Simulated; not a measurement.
## MgRh: the change of pressure with volume scale

Results calculated with an electronic-structure code, not measured. Free energy against uniform scaling of the volume at fixed shape and fractions; periodic cell, basis, potentials, k mesh and filling as listed.

The cell before it is scaled or strained (space group Pm-3m, No. 221):
```
MgRh
1.0
      3.1095     0.0000     0.0000
      0.0000     3.1095     0.0000
      0.0000     0.0000     3.1095
Mg Rh
1 1
Direct
  0.00000 0.00000 0.00000
  0.50000 0.50000 0.50000
```

Settings of every row: functional PBE; dispersion none; potentials norm-conserving; wave cutoff 1197.3 eV; density cutoff 4789.2 eV; k mesh 7x7x7; k shift 0x0x0; occupations fermi dirac; smearing width 0.3 eV; spin none.

Limits: coarse k mesh, up to 40 meV an atom off; wide smearing.

```csv
row,volume scale,V (Å³/atom),pressure (GPa),energy above lowest point (meV/atom)
1,0.9406,14.14,11.56,42.5
2,0.9703,14.586,6.9,17
3,1,15.033,2.94,3.4
4,1.0297,15.479,?,?
5,1.0594,15.926,-3.29,5.3
```

Question: what pressure should row 4 give?

Worked fit of pressure. Take u = (V_r/V)^(2/3) − 1 with V_r = 14.809 Å³ an atom, which is twice the finite (Eulerian) strain; such expansions in the strain, on which the Birch-Murnaghan equation of state is built, carry the rest volume and the bulk modulus. The shown rows have u = 0.0313, 0.01017, -0.00996, -0.04732. Least squares give pressure = 4.846 + 197.48 × u + 540.7 × u² GPa; a straight line predicts inner rows, each left out in turn, worse (root mean square 0.52 against 0.02 GPa). The rows lie off it by 0.00, -0.01, 0.01, 0.00. The pressure vanishes at u = -0.0265, or V = 15.42 Å³ an atom, and there the bulk modulus at fixed shape and fractions is B = −V dP/dV = (2/3)(1 + u) dP/du = 110 GPa. The withheld row has u = -0.02907, so the fit gives 4.846 + 197.48 × (-0.02907) + 540.7 × (-0.02907)² = -0.44 GPa.

The calculation gave -0.42 GPa. The fit lies 0.02 GPa (4.8 % of the value, 0.13 % of the column's range) below it; its largest miss of a shown row is 0.01 GPa.

The other values of row 4: energy above lowest point 0 meV/atom.

Cost: 5 timed runs behind this (inputs of 2 atoms) took 1.4 to 1.5 s of wall time each (median 1.4 s), on one thread (processor not recorded). The program was a development build.
